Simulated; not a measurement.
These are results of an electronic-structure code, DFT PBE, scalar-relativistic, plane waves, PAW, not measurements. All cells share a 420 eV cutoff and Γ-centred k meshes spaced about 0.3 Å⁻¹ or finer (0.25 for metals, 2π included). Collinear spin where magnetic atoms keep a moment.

These are static total energies at zero pressure.

Two relaxed structures of YbRh2:

A. (ferromagnetic moments up to 0.3 μB)

Space group P6/mmm (No. 191). a = 4.468 Å, b = 4.468 Å, c = 3.144 Å, α = 90.00°, β = 90.00°, γ = 120.00°
```
atom  site  symmetry       x       y       z
  Yb    1b     6/mmm  0.0000  0.0000  0.5000
  Rh    2c      -6m2  0.3333  0.6667  0.0000
```

B. (no moments)

Space group Fd-3m:1 (No. 227). a = 7.525 Å, b = 7.525 Å, c = 7.525 Å, α = 90.00°, β = 90.00°, γ = 90.00°
```
atom  site  symmetry       x       y       z
  Yb    8b      -43m  0.0000  0.0000  0.5000
  Rh   16c      .-3m  0.1250  0.1250  0.1250
```

Problem. Which is lower in energy, and by how much?

Solution. B is lower, by 275 meV/atom. A has space group P6/mmm (No. 191), 18.1 Å³/atom and no gap on its mesh; B has the cubic Laves (C15) type, space group Fd-3m (No. 227), 17.8 Å³/atom and no gap. Counting all near atoms (those within 1.25 times the shortest distance at each site; a plus sign parts nearer from farther groups), A has Yb 14, Rh 3+8 and B has Yb 16, Rh 6+6. Their magnetic states differ too. In A, Yb is surrounded by 12 Rh at 3.02 Å and 2 Yb at 3.14 Å; Rh is surrounded by 3 Rh at 2.58 Å, 6 Yb at 3.02 Å and 2 Rh at 3.14 Å. In B, Yb has 12 Rh at 3.12 Å and 4 Yb at 3.26 Å; Rh has 6 Rh at 2.66 Å and 6 Yb at 3.12 Å. Both come from trial cells of a structure search. B has the structure into which a cell as deposited in COD relaxes.

The 4f shell of Yb is treated without a Hubbard U. The magnetic state reached may not be the lowest. Trial moments fell under 0.15 μB along the way in Fd-3m; another start might hold them. Cells relaxed within their symmetry can be saddle points. Some types were kept out of the candidates beforehand, so the set may lack a known form.

Wall-clock times, where recorded: PBE single point (6 atoms), 23 s on one thread; PBE cell relaxation (4 runs, 3 to 6 atoms), 52 s to 4.4 min each on one thread; PBE phonon run, 11 min on 3 threads. They ran on Intel Xeon at 2.7 GHz. Launch command of the longest: `dft run input.yaml --threads 3 --pin off --max-ram 7680MiB --backend cpu --events-out ev --progress --plain --runs-dir out`. This isn't a like-for-like benchmark. The hosts were shared, so the times are rough. The program was a development build.
